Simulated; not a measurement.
Nb2O5:

```xyz
7
Lattice="6.5037 -1.9294 0.0000 6.5037 1.9294 0.0000 -0.0588 0.0000 4.0182" Properties=species:S:1:pos:R:3 pbc="T T T"
Nb    1.9019    0.0000    0.2735
Nb   11.0468    0.0000    3.7447
O     4.0375    0.0000    3.9964
O     8.9111    0.0000    0.0218
O     0.0000    0.0000    0.0000
O     1.9083    0.0000    2.0719
O    11.0404    0.0000    1.9463
```

The cell comes from a database or a generator and needn't be the stable form of this composition.

Base run:

- Program: an electronic-structure code
- Functional: PBE
- Potentials or basis: built-in PAW
- Cutoff: 420 eV (not typed: the program's choice for these potentials)
- k mesh: 5 × 5 × 5
- Occupations: fermi-dirac, width 0.05 eV
- Spin: no spin polarisation
- Hubbard terms: Nb d U = 5 eV

Its results: band gap on the k mesh 2.82 eV, indirect (least direct gap 3.46 eV); pressure -0.6 GPa; largest force 0.276 eV/Å.

After a change of settings the same cell gave: band gap on the k mesh 2.60 eV, indirect (least direct gap 3.21 eV); pressure -1.3 GPa; largest force 0.388 eV/Å. Which change was it?
A. hubbard terms from Nb d U = 5 eV to Nb d U = 3 eV
B. hubbard terms from Nb d U = 5 eV to Nb d U = 6 eV
C. hubbard terms from Nb d U = 5 eV to none; hubbard projectors from ortho-atomic (the default) to none

A.

Caveats: odd divisions of the mesh miss points on the zone boundary, where band edges often lie, so the gap on the mesh can be too wide.

Timing: 7 timed runs behind this (inputs of 7 atoms) took 8.1 to 9.2 s of wall time each (median 9 s), on 4 threads of Arm Neoverse V1 or Arm Neoverse V2. Launch command: `dft run input.yaml --threads 4 --pin off --max-ram 11264MiB --backend cpu --events-out ev --progress --plain --runs-dir out`. The hosts were shared, and the program was a development build.
